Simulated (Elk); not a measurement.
An Elk run on MnPd with settings drawn from a wide range, so not all are converged; totals and levels move with the basis, and no second program has checked them. The calculation used DFT, AM05, all-electron APW+lo, Dirac cores, scalar-relativistic bands (Elk 11.2.3 with local patches). Elk's input is in atomic units.

Command: `OMP_NUM_THREADS=1 elk`

```
tasks
  0
  110
  115
  15
  195

xctype
  30

rgkmax
  7

gmaxvr
  16

lmaxapw
  7

lmaxo
  5

lmaxi
  2

nrmtscf
  2

nempty
  6

epspot
  1e-07

epsengy
  0.0001

maxscl
  60

swidth
  0.008

stype
  1

lradstp
  4

mixtype
  1

hmaxvr
  6

reducebf
  0.5

spinpol
  .true.

tforce
  .true.

autolinengy
  .true.

spincore
  .true.

sppath
  './'

avec
  5.87728461453 0.00000000000 0.00000000000
  0.00000000000 5.87728461453 0.00000000000
  0.00000000000 0.00000000000 5.87728461453

atoms
  2
  'Mn.in'
  1
  0.000000000000 0.000000000000 0.000000000000   0.000 0.000 -1.000
  'Pd.in'
  1
  0.500000000000 0.500000000000 0.500000000000   0.000 0.000 0.000

ngridk
  9 9 9
```

Muffin-tin radii in the species files: Pd 2.20, Mn 2.02 bohr.

The cell is the one relaxed in the Materials Project (mp-1902), not relaxed further here; entries there can be hypothetical.

Task: What does the run give?

Result: It refused before any iteration.
```
Error(init0): requested spin-polarised run with spin-unpolarised
 exchange-correlation functional
```

The Elk run behind this (2 atoms in its input) lasted 0.02 s of wall time on one thread (processor not recorded).
